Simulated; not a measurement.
**K$_{2}$MgCl$_{4}$: zone-centre modes**

Level of theory: DFT PBE, scalar-relativistic, plane waves, PAW. Settings: plane waves to 420 eV, k-mesh 6×6×6 (Γ-centred), Gaussian smearing 0.05 eV. No spin polarisation.

Zero of the scan (relaxed at this level; it needn't be the usual structure):

```xyz
7
Lattice="-2.5047 2.5047 7.8804 2.5047 -2.5047 7.8804 2.5047 2.5047 -7.8804" Properties=species:S:1:pos:R:3 pbc="T T T"
K     0.0000    0.0000   10.1209
K     0.0000    0.0000    5.6399
Mg    0.0000    0.0000    0.0000
Cl    0.0000    0.0000   13.2479
Cl    0.0000    0.0000    2.5128
Cl    0.0000    2.5047    0.0000
Cl    2.5047    0.0000    0.0000
```

Harmonic modes by finite displacements of 0.02 Å, without the LO–TO term.

**Question.** At this geometry, is the structure stable against these modes?

**Answer.** Yes: no mode is imaginary beyond 10 cm⁻¹, and only the three translations lie near zero.

**Question.** List the wavenumbers in cm⁻¹.

**Answer.** 0, 0, 0, 50, 50, 55, 55, 90, 90, 94, 94, 101, 112, 125, 150, 150, 165, 198, 248, 269, 269.

Cost: 1 run of about 4 core-minutes, on Arm Neoverse V2 (shared hosts).